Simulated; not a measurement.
# Hf (Fm-3m) in the unnamed code: a series of runs, part 2 of 2

The unnamed code. Earlier steps stand in the parts before.

## 4. Band structure, LDA

File input.yaml:

```yaml
crystal:
  lattice:
    - [0.0, 2.22, 2.22]
    - [2.22, 0.0, 2.22]
    - [2.22, 2.22, 0.0]
  atoms:
    - { symbol: Hf, position: [0.0, 0.0, 0.0] }
hamiltonian:
  xc: lda
  pseudopotentials: { kind: paw, xc_functional: lda, accuracy: standard }
kpoints:
  mp_grid: { grid: [10, 10, 10] }
  band_path:
    path:
      - [[0.0, 0.0, 0.0], [0.5, 0.0, 0.5], [0.5, 0.25, 0.75], [0.375, 0.375, 0.75], [0.0, 0.0, 0.0], [0.5, 0.5, 0.5], [0.625, 0.25, 0.625], [0.5, 0.25, 0.75], [0.5, 0.5, 0.5], [0.375, 0.375, 0.75]]
      - [[0.625, 0.25, 0.625], [0.5, 0.0, 0.5]]
    npoints: 14
scf:
  occupations: { method: tetrahedron }
  n_extra_bands: 6
output:
  forces: true
  stress: true
  fatbands: false
```

Potentials or basis: JTH PAW LDA.

Command:

```
$ dft run input.yaml --threads 1 --pin off --max-ram 2560MiB --backend cpu --events-out ev --progress --plain --runs-dir out
```

Log:

```text
Warning: output.forces, output.stress, relax.cell or npt_langevin: where a Kohn–Sham band that disperses or a degenerate level is filled in part under the method tetrahedron, the forces or the stress that this run publishes need not agree with its energy (scf.occupations.method in the input reference, under Limitations); prefer a smearing scheme for the forces or the stress
Warning: the checks of this Hf dataset prove no rule for summing its radial tables, as where they were carried onto another mesh than they were made on, and Gregory's rule is taken, under which a leading mesh point left out moves its sums only by what lay on the interval it spanned. That does not make them correct, and they differ from Quantum ESPRESSO's on this file; a re-export a fraction of a mesh step off can move them. hamiltonian.pseudopotentials.radial_quadrature: simpson_from_first_knot sums it by `pw.x`'s rule; on a PAW file no value gives `pw.x`'s numbers. What more to know: hamiltonian.pseudopotentials.radial_quadrature, in the input reference
Warning: RAYON_NUM_THREADS=1 ignored (pool sized by the plan → 1); use --threads N
scf.n_extra_bands = 6 over 6 filled bands (N_el = 12.0): the run solves 12 bands
Engine: dft, aarch64-unknown-linux-gnu
Pseudopotentials: kind: paw
Pseudopotential: Hf, paw, valence charge 12, recommended cutoff 1230 eV (normal), Hf.paw
Functional definition: SPW92
  exchange = slater_x
  correlation = pw_c
Crystal: 1 atoms, lattice volume = 21.882 Å³
Basis set: ecut = 1230 eV, 2109 PW (Γ)
Bands: 12, of which v1, the nominal top of the filled ones, is band 6 counted from 1 (5 counted from 0)
Symmetry: 48 space group operations
Space group: Fm-3m (ITA 225), of the structure as read, at distance tolerance 2.8e-5 Å
k-points: 47 of 1000
Non-local potential: Hf, projectors of the file, l = 0: 2, l = 1: 2, l = 2: 2
PAW form: compensated (Kresse and Joubert's): semilocal exchange-correlation on the pseudo side sees the compensation charge
PAW one-centre angular grid: Hf, 590 points (default); XC on 64 Gauss nodes
Initial density: superposition of atomic densities (chi_scale 0.1, normalization cell)
Initial wavefunctions: pseudopotential atomic-orbital guess
Functional: x = slater, c = lda
SCF iter   1: F=—  HF=-9227.742874 eV  |F-HF|=—  |Δ(HF+E_count)|=         —  Δρ=2.80e-2  dr2=2.02e-1  ethr=3.10e-3  ⟨swp⟩=6.7  Hψ=4564  notcnv=0
preconditioner: auto → none  [metal: no gap  n_scr=8 (ndim 8)  ℏωp=15.9 eV  f_vac=0.000  sad-step TF]
SCF iter   2: F=—  HF=-9227.695380 eV  |F-HF|=—  |Δ(HF+E_count)|=   4.75e-2  Δρ=1.79e-2  dr2=8.29e-2  ethr=1.68e-3  ⟨swp⟩=2.0  Hψ=1092  notcnv=0  defer=33
SCF iter   3: F=—  HF=-9227.661561 eV  |F-HF|=—  |Δ(HF+E_count)|=   3.38e-2  Δρ=4.57e-4  dr2=1.87e-5  ethr=6.91e-4  ⟨swp⟩=3.3  Hψ=936  notcnv=0  defer=62
SCF iter   4: F=—  HF=-9227.661601 eV  |F-HF|=—  |Δ(HF+E_count)|=   4.04e-5  Δρ=1.63e-4  dr2=2.13e-6  ethr=1.56e-7  ⟨swp⟩=3.4  Hψ=1339  notcnv=0  defer=71
SCF iter   5: F=—  HF=-9227.661605 eV  |F-HF|=—  |Δ(HF+E_count)|=   3.18e-6  Δρ=2.36e-5  dr2=1.58e-7  ethr=1.78e-8  ⟨swp⟩=3.0  Hψ=1171  notcnv=0  defer=71
SCF iter   6: F=-9227.661602 eV  HF=-9227.661602 eV  |F-HF|=3.60e-10  |Δ(HF+E_count)|=   2.46e-6  Δρ=2.15e-6  dr2=8.64e-10  ethr=8.33e-10  ⟨swp⟩=8.0  Hψ=2851  notcnv=0
SCF 1 converged in 6 iterations: F = -9227.661602 eV  dr2 = 8.64e-10
NSCF: frozen V_eff on 142 k-points
SCF converged after 6 iterations
Stability not checked: this state was not tested for a lower state beside it, because cold or Methfessel-Paxton smearing, or corrected tetrahedra, fill the levels in a way that the test cannot read (fill_not_monotonic; see scf.lower_state_search)
Free energy (F): -9227.661602 eV
Harris-Foulkes:  -9227.661602 eV  (|F-HF|=3.60e-10)
Internal energy: -9227.661602 eV  (E = F + TS)
E sigma→0 (E₀):  -9227.661602 eV
Fermi energy:    14.999016 eV
--- Per-component energies (eV) ---
  E_band       = -133.332535
  E_kinetic    = 147.032133
  E_local      = 195.557320  (includes V_loc(G=0)·N_el)
  E_nonlocal   = -561.537414
  E_hartree    = 167.885836
  E_xc         = -359.855184
  E_vxc        = -240.768148  (∫ρ·V_xc dr)
  E_paw        = -7746.143452  (= ΣΔE_a)
  E_vpaw       = -9.388657  (= ΣTr[D̂ρ^β])
  E_aug_tail   = 0.000053  (compensation charges beyond the density's cutoff)
  E_ewald      = -1070.600894
  E_smearing   = -0.000000  (= −TS)
  E_closure    = -0.000000  (closes the sum)
  Σ components = -9227.661602   (vs F -9227.661602, Δ=0.00e0)
--- Forces (eV/Å), atoms counted from 1 ---
  atom   1  Hf     0.00000000     0.00000000    -0.00000000
  max |Σ_I F_I| component: 1.25e-30 eV/Å
--- Stress (GPa, compression-positive) ---
       -5.506301      -0.000000       0.000000
       -0.000000      -5.506301      -0.000000
        0.000000      -0.000000      -5.506301
  P = ⅓ Tr σ = -5.5063 GPa (-55.063 kbar)
--- Band table (eV; the first three rows and the last of 47) ---
  k-point 0: bands = ["-46.6953", "-14.9250", "-14.9250", "-14.9250", "7.7147", "16.3185", "16.3185", "16.3185", "19.1495", "19.1495", "26.5736", "30.9341"]
  k-point 1: bands = ["-46.6887", "-15.0148", "-14.9363", "-14.9363", "8.0700", "15.9830", "16.4817", "16.4817", "18.9821", "18.9821", "27.3286", "29.5049"]
  k-point 2: bands = ["-46.6714", "-15.2440", "-14.9660", "-14.9660", "9.0294", "15.3284", "16.7164", "16.7164", "18.9039", "18.9039", "27.3244", "29.5038"]
  k-point 46: bands = ["-46.6031", "-15.5808", "-15.4235", "-15.2541", "12.9200", "13.9500", "15.2983", "17.8187", "22.0179", "24.1365", "24.2313", "25.0118"]
```

Run time: 5.4 s. Hardware: 1 thread of Arm Neoverse V1, shared host; peak memory 0.33 GiB.

What came out:

```
Free energy            : -9227.6616 eV
Pressure               : -5.5 GPa
Band gap on the k mesh : none (metal or under the smearing width)
```

Levels at the corners of the path, in eV from the Fermi level:
| point | band 4 | band 5 | band 6 | band 7 | band 8 | band 9 |
| --- | --- | --- | --- | --- | --- | --- |
| Γ | -29.92 | -7.28 | 1.32 | 1.32 | 1.32 | 4.15 |
| X | -30.24 | -3.38 | -2.26 | 2.69 | 6.34 | 7.01 |
| W | -30.25 | -1.86 | -0.42 | -0.42 | 2.43 | 7.02 |
| K | -30.18 | -2.33 | -1.49 | 0.89 | 3.97 | 5.98 |
| Γ | -29.92 | -7.28 | 1.32 | 1.32 | 1.32 | 4.15 |
| L | -30.04 | -3.74 | 0.74 | 1.09 | 1.09 | 6.35 |
| U | -30.18 | -2.33 | -1.49 | 0.89 | 3.97 | 5.98 |
| W | -30.25 | -1.86 | -0.42 | -0.42 | 2.43 | 7.02 |
| L | -30.04 | -3.74 | 0.74 | 1.09 | 1.09 | 6.35 |
| K | -30.18 | -2.33 | -1.49 | 0.89 | 3.97 | 5.98 |
| U | -30.18 | -2.33 | -1.49 | 0.89 | 3.97 | 5.98 |
| X | -30.24 | -3.38 | -2.26 | 2.69 | 6.34 | 7.01 |

Caveat: spin-orbit coupling is left out, which moves the levels of the heavy elements; with tetrahedron occupations forces and stress needn't match the slope of the energy.

## 5. For comparison

An earlier run on the cell as given: functional PBE; potentials or basis unnamed-code PAW; cutoff 420 eV (not typed: the program's choice for these potentials); k mesh 10 × 10 × 10; occupations fermi-dirac, width 0.05 eV; no spin polarisation.

* Pressure: 3.1 GPa
* Band gap on the k mesh: none (metal or under the smearing width)

## 6. Summary

| task | level | potentials or basis | spin | cell | k mesh | cutoff (eV) | smearing | points for each segment of the path | gap on the mesh (eV) | pressure (GPa) |
| --- | --- | --- | --- | --- | --- | --- | --- | --- | --- | --- |
| projected density of states | r2SCAN+D4 | unnamed-code PAW | SOC, no magnetisation | as given | 10 × 10 × 10 | 500 | methfessel-paxton 0.05 eV | - | none | 1.5 |
| ladder of functionals | exchange-only PBE | unnamed-code PAW | off | cell strained at random at fixed volume | 8 × 8 × 8 | 420 | fermi-dirac 0.01 eV | - | none | 15.9 |
| band structure | LDA | JTH PAW LDA | off | as given | 10 × 10 × 10 | 1230 | tetrahedron | 14 | none | -5.5 |
| single point | PBE | unnamed-code PAW | off | as given | 10 × 10 × 10 | 420 | fermi-dirac 0.05 eV | - | none | 3.1 |

Caveats: the PAW data sets come from PBE, with cores solved anew for the run's functional, which leaves a small shift of forces and pressure (some runs); pairwise dispersion overbinds metals, which lowers pressure and volume (some runs); spin-orbit coupling is left out, which moves the levels of the heavy elements (some runs); with tetrahedron occupations forces and stress needn't match the slope of the energy (some runs).

Total energies depend on the potentials used, so only differences within one code and one set of settings carry meaning.
